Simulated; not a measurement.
# LaTiO3 (Pm-3m): band structure with PBEsol

Aim: the band structure of LaTiO3 with PBEsol.

All numbers are computed with an electronic-structure code; they aren't measurements. Logs are shortened: lines on timing, memory, paths and dates and some standing lists are left out, and cuts for length are marked.

## (1) The structure

Symmetry: Pm-3m, No. 221, cubic system. Conventional cell: a = 3.920 Å, b = 3.920 Å, c = 3.920 Å, α = 90.00°, β = 90.00°, γ = 90.00°. La (site symmetry m-3m) is surrounded by 12 O at 2.77 Å. Ti (site symmetry m-3m) is surrounded by 6 O at 1.96 Å. Around O (site symmetry 4/mmm) lie 2 Ti at 1.96 Å.

Measurements of this composition are mostly on another form, of space group No. 62.

## (2) Band structure, PBEsol

input.yaml

```yaml
crystal:
  lattice:
    - [3.92, 0.0, 0.0]
    - [0.0, 3.92, 0.0]
    - [0.0, 0.0, 3.92]
  atoms:
    - { symbol: La, position: [0.0, 0.0, 0.0] }
    - { symbol: Ti, position: [0.5, 0.5, 0.5] }
    - { symbol: O, position: [0.5, 0.0, 0.5] }
    - { symbol: O, position: [0.0, 0.5, 0.5] }
    - { symbol: O, position: [0.5, 0.5, 0.0] }
hamiltonian:
  xc: pbesol
  pseudopotentials: { kind: paw }
kpoints:
  mp_grid: { grid: [7, 7, 7] }
  band_path:
    path:
      - [[0.0, 0.0, 0.0], [0.0, 0.5, 0.0], [0.5, 0.5, 0.0], [0.0, 0.0, 0.0], [0.5, 0.5, 0.5], [0.0, 0.5, 0.0]]
      - [[0.5, 0.5, 0.0], [0.5, 0.5, 0.5]]
    npoints: 14
scf:
  occupations: { method: fermi_dirac, width: 0.05 }
  n_extra_bands: 12
output:
  forces: true
  stress: true
  eigenvalues: true
  fatbands: true
```

Potentials or basis: built-in PAW.

Run with:

```console
$ dft run input.yaml --threads 2 --pin off --max-ram 5632MiB --backend cpu --events-out ev --progress --plain --runs-dir out
```

Standard output:

```text
Warning: RAYON_NUM_THREADS=2 ignored (pool sized by the plan → 2); use --threads N
La: projections on atomic orbitals take those of the free atom [Kr 4d10] 4f0 5s2 5p6 5d1 6s2, of charge +0.00 (hamiltonian.pseudopotentials.projection_atoms); the dataset's partial waves leave at most 1.9e-5 of an orbital's norm unspanned inside its sphere
scf.n_extra_bands = 12 over 21 filled bands (N_el = 41.0): the run solves 33 bands
Engine: dft, aarch64-unknown-linux-gnu
Pseudopotentials: kind: paw
Pseudopotential: La, paw, valence charge 11, recommended cutoff 420 eV (normal), La.paw
Pseudopotential: Ti, paw, valence charge 12, recommended cutoff 420 eV (normal), Ti.paw
Pseudopotential: O, paw, valence charge 6, recommended cutoff 420 eV (normal), O.paw
Functional definition: PBEsol
  exchange = pbesol_x
  correlation = pbesol_c
Crystal: 5 atoms, lattice volume = 60.236 Å³
Basis set: ecut = 420 eV, 1189 PW (Γ), exchange–correlation on 54×54×54 points (8 copies of the dense FFT grid, shifted against one another)
Bands: 33, of which v1, the nominal top of the filled ones, is band 21 counted from 1 (20 counted from 0)
Symmetry: 48 space group operations
Space group: Pm-3m (ITA 221), of the structure as read, at distance tolerance 3.9e-5 Å
k-points: 20 of 343
Non-local potential: La, projectors of the file, l = 0: 3, l = 1: 2, l = 2: 2, l = 3: 3
Non-local potential: Ti, projectors of the file, l = 0: 3, l = 1: 2, l = 2: 3, l = 3: 1
Non-local potential: O, projectors of the file, l = 0: 2, l = 1: 2, l = 2: 1
PAW form: soft (Blöchl's): semilocal exchange-correlation on the pseudo side does not see the compensation charge
PAW frozen core: La, regenerated for the run's functional, and the local potential with it (the file was generated under x = pbe(κ = 0.804, μ = 0.2195149727645171), c = pbe(β = 0.06672455060314922))
PAW frozen core: Ti, regenerated for the run's functional, and the local potential with it (the file was generated under x = pbe(κ = 0.804, μ = 0.2195149727645171), c = pbe(β = 0.06672455060314922))
PAW frozen core: O, regenerated for the run's functional, and the local potential with it (the file was generated under x = pbe(κ = 0.804, μ = 0.2195149727645171), c = pbe(β = 0.06672455060314922))
PAW one-centre angular grid: La, 590 points (default); XC on 64 Gauss nodes
PAW one-centre angular grid: Ti, 590 points (default); XC on 64 Gauss nodes
PAW one-centre angular grid: O, 110 points (default); XC on 64 Gauss nodes
Initial density: superposition of atomic densities (neutral atoms: chi_scale 0, normalization atom), corrected by the library's trained network
Initial wavefunctions: pseudopotential atomic-orbital guess
Functional: x = pbesol(κ = 0.804, μ = 0.12345679012345678), c = pbesol(β = 0.046)
SCF iter   1: F=—  HF=-10326.555835 eV  |F-HF|=—  |Δ(HF+E_count)|=         —  Δρ=1.96e-2  dr2=1.89e-1  ethr=1.77e-3  ⟨swp⟩=5.0  Hψ=2658  notcnv=0
preconditioner: auto → Kerker (q_TF=auto, 2.559 Å⁻¹)  [metal: Δε(μ)=0.082 eV  Ē_g=12.083 eV  σ=0.050 eV  W_gap=0.38  n_scr=18 (ndim 8)  ℏωp=26.6 eV  f_vac=0.000  D(μ)=1.48/eV (n_scr^D=6)]
SCF iter   2: F=—  HF=-10326.514390 eV  |F-HF|=—  |Δ(HF+E_count)|=   4.14e-2  Δρ=5.65e-3  dr2=1.93e-2  ethr=4.61e-4  ⟨swp⟩=2.8  Hψ=1245  notcnv=0  defer=24
SCF iter   3: F=—  HF=-10326.510602 eV  |F-HF|=—  |Δ(HF+E_count)|=   3.79e-3  Δρ=1.42e-3  dr2=8.72e-4  ethr=4.72e-5  ⟨swp⟩=2.0  Hψ=1043  notcnv=0  defer=26
SCF iter   4: F=—  HF=-10326.510593 eV  |F-HF|=—  |Δ(HF+E_count)|=   9.37e-6  Δρ=1.51e-4  dr2=1.17e-5  ethr=2.13e-6  ⟨swp⟩=2.2  Hψ=814  notcnv=0  defer=26
SCF iter   5: F=—  HF=-10326.510228 eV  |F-HF|=—  |Δ(HF+E_count)|=   3.65e-4  Δρ=3.61e-5  dr2=7.82e-7  ethr=2.86e-8  ⟨swp⟩=2.0  Hψ=1053  notcnv=0  defer=26
SCF iter   6: F=-10326.510228 eV  HF=-10326.510228 eV  |F-HF|=2.50e-9  |Δ(HF+E_count)|=   4.51e-7  Δρ=8.80e-6  dr2=6.54e-8  ethr=2.44e-10  ⟨swp⟩=7.0  Hψ=2778  notcnv=0
SCF 1 converged in 6 iterations: F = -10326.510228 eV  dr2 = 6.54e-8
NSCF: frozen V_eff on 86 k-points
SCF converged after 6 iterations
Free energy (F): -10326.510228 eV
Harris-Foulkes:  -10326.510228 eV  (|F-HF|=2.50e-9)
Internal energy: -10326.498084 eV  (E = F + TS)
E sigma→0 (E₀):  -10326.504156 eV
Entropy (-TS):   -0.012144 eV (-2.429 meV/atom)
Fermi energy:    15.245573 eV
--- Per-component energies (eV) ---
  E_band       = -94.152993
  E_kinetic    = 991.802054
  E_local      = -2040.957799  (includes V_loc(G=0)·N_el)
  E_nonlocal   = 251.331444
  E_hartree    = 799.938565
  E_xc         = -456.239615
  E_vxc        = -552.909640  (∫ρ·V_xc dr)
  E_paw        = -6809.253759  (= ΣΔE_a)
  E_vpaw       = -343.309295  (= ΣTr[D̂ρ^β])
  E_aug_tail   = 0.007354  (compensation charges beyond the density's cutoff)
  E_ewald      = -3063.541085
  E_core_change = 0.414757  (= ΣΔE_core)
  E_smearing   = -0.012144  (= −TS)
  E_closure    = 0.000000  (closes the sum)
  Σ components = -10326.510228   (vs F -10326.510228, Δ=0.00e0)
--- Forces (eV/Å), atoms counted from 1 ---
  atom   1  La     0.00000000     0.00000000     0.00000000
  atom   2  Ti     0.00000000    -0.00000000    -0.00000000
  atom   3  O     -0.00000000    -0.00000000    -0.00000000
  atom   4  O      0.00000000    -0.00000000    -0.00000000
  atom   5  O     -0.00000000    -0.00000000     0.00000000
  max |Σ_I F_I| component: 1.55e-29 eV/Å
--- Stress (GPa, compression-positive) ---
       -2.170449      -0.000000       0.000000
       -0.000000      -2.170449       0.000000
        0.000000       0.000000      -2.170449
  P = ⅓ Tr σ = -2.1704 GPa (-21.704 kbar)
--- Band table (eV; the first three rows and the last of 20) ---
  k-point 0: bands = ["-42.5866", "-19.0631", "-19.0631", "-19.0631", "-18.6621", "-5.4394", "-4.5390", "-4.5390", "-2.2438", "-2.2438", "-2.2438", "9.1441", "9.1441", "9.1441", "10.2131", "10.2131", "10.2131", "11.5387", "11.5387", "11.5387", "14.4434", "14.4434", "14.4434", "15.0175", "15.0175", "16.3335", "16.5192", "16.5192", "16.5192", "16.6984", "16.6984", "16.6984", "17.5804"]
  k-point 1: bands = ["-42.5863", "-19.0949", "-19.0623", "-19.0623", "-18.6357", "-5.5016", "-4.5462", "-4.5300", "-2.2265", "-2.2265", "-2.0555", "8.9108", "9.0797", "9.0797", "9.9707", "10.0061", "10.0061", "10.9725", "11.4238", "11.4238", "14.4837", "14.8692", "14.8692", "15.2985", "15.3877", "16.3761", "16.5162", "16.5162", "16.5762", "16.6832", "16.6832", "16.7354", "17.5856"]
  k-point 2: bands = ["-42.5856", "-19.1577", "-19.0606", "-19.0606", "-18.5843", "-5.7250", "-4.5096", "-4.3982", "-2.1872", "-2.1872", "-1.7010", "8.3898", "8.8821", "8.8821", "9.5151", "9.6777", "9.6777", "9.9742", "11.2216", "11.2216", "14.5759", "15.6933", "15.6933", "15.8078", "16.0330", "16.5035", "16.5245", "16.5245", "16.6994", "16.6994", "16.9142", "16.9474", "17.5972"]
  k-point 19: bands = ["-42.5821", "-19.1429", "-19.1422", "-19.1422", "-18.5141", "-4.4208", "-4.2503", "-4.2503", "-2.6687", "-2.6687", "-2.5028", "7.3965", "8.2366", "8.2366", "8.4063", "8.5746", "8.5746", "11.3215", "11.3215", "11.4179", "16.1109", "16.1109", "16.1543", "16.4023", "16.5274", "16.5274", "16.6489", "17.0728", "17.2064", "17.2064", "17.5885", "17.5885", "17.6752"]
```

Run time: 5.3 s. Hardware: 2 threads of Arm Neoverse V1, shared host; peak memory 0.37 GiB.

Results:

```
Free energy            : -10326.5102 eV
Pressure               : -2.2 GPa
Band gap on the k mesh : none (metal or under the smearing width)
```

Levels at the corners of the path, in eV from the Fermi level:
```
point  band 17  band 18  band 19  band 20  band 21  band 22  band 23  band 24
    Γ    -5.03    -3.71    -3.71    -3.71    -0.80    -0.80    -0.80    -0.23
    X    -5.75    -5.75    -4.17    -4.17    -0.58     0.78     0.95     0.95
    M    -5.04    -4.95    -4.95    -3.80     0.84     0.84     1.08     1.14
    Γ    -5.03    -3.71    -3.71    -3.71    -0.80    -0.80    -0.80    -0.23
    R    -6.67    -3.76    -3.76    -3.76     0.89     0.89     0.89     1.21
    X    -5.75    -5.75    -4.17    -4.17    -0.58     0.78     0.95     0.95
    M    -5.04    -4.95    -4.95    -3.80     0.84     0.84     1.08     1.14
    R    -6.67    -3.76    -3.76    -3.76     0.89     0.89     0.89     1.21
```

Caveat: the pressure holds a Pulay correction of +0.6 GPa for the finite cutoff; spin-orbit coupling is left out, which moves the levels of the heavy elements; an odd number of electrons without spin polarisation forces a metal; a magnetic or distorted state may lie lower; semilocal functionals often make such compounds metallic where correlation or magnetic order opens a gap, which also shifts bond lengths; the PAW data sets come from PBE, with cores solved anew for the run's functional, which leaves a small shift of forces and pressure.

## (3) The reference run

An earlier run on the cell as given: functional PBEsol; potentials or basis built-in PAW; cutoff 420 eV (not typed: the program's choice for these potentials); k mesh 7 × 7 × 7; occupations fermi-dirac, width 0.05 eV; no spin polarisation.

* Pressure: -2.2 GPa
* Band gap on the k mesh: none (metal or under the smearing width)
